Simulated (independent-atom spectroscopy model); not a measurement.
k-ratios are calculated against notional pure-element standards by Monte Carlo with 8000 tracks; absorption is included, secondary fluorescence is not, and H to Be give no line.

Q: At 10 keV and take-off angle 52.5° a compound of density 7.167 g/cm³ gives the k-ratios Cd Lα 0.0937, Hg Mα 0.456, Te Lα 0.410. It holds only these elements. What is its simplest formula?

A: The composition follows by iterating the matrix correction: CdHg₃Te₄, with mass fractions Cd 9.2 %, Hg 49.1 %, Te 41.7 %. The matrix corrections, mass fraction over k-ratio, are Cd 0.98, Hg 1.08, Te 1.02; the escaping fractions of the generated X-rays are Cd 0.88, Hg 0.87, Te 0.91.

Run: 1.3 s of CPU time on 1 thread of Intel(R) Xeon(R) Processor @ 2.60GHz (shared host), peak memory 0.87 GiB. The time includes the standards where they had not yet been cached.
